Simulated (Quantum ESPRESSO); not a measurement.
The system is CaHBr.

```
CELL_PARAMETERS angstrom
3.85800 0.00000 0.00000
0.00000 3.85800 0.00000
0.00000 0.00000 7.91100
ATOMIC_POSITIONS crystal
Br 0.50000 0.00000 0.33000
Br 0.00000 0.50000 0.67000
Ca 0.50000 0.00000 0.86000
Ca 0.00000 0.50000 0.14000
H 0.50000 0.50000 0.00000
H 0.00000 0.00000 0.00000
```

Base run:

* Program: Quantum ESPRESSO 7.5
* Functional: LDA
* Potentials or basis: GBRV 1.5 LDA
* Cutoff: 612 eV
* Density cutoff: 4898 eV
* k mesh: 7 × 7 × 4
* Occupations: fermi-dirac, width 0.05 eV
* Spin: no spin polarisation

Its results: band gap on the k mesh 3.55 eV, indirect (least direct gap 3.81 eV); pressure -2.7 GPa; largest force 1.115 eV/Å.

**Question.** The run is repeated on the same cell with these changes: functional from LDA to PBEsol; potentials or basis from GBRV 1.5 LDA to GBRV 1.5 PBEsol. What comes out?

**Answer.** Band gap on the k mesh 3.68 eV, indirect (least direct gap 3.93 eV); pressure -0.7 GPa; largest force 1.138 eV/Å.

Caveats: some levels on the path didn't converge; the mesh misses the band edges, which the band path finds closer together; forces of over 1 eV/Å show positions far from the minimum, so gaps and moduli don't describe the material at rest.

Wall-clock times with 6 atoms in the input: LDA band structure, 74 s; PBEsol band structure, 2.1 min. They ran on 2 MPI ranks of Intel Xeon Platinum 8375C (Ice Lake). This isn't a like-for-like benchmark. The hosts were shared with other jobs, which can slow a run.
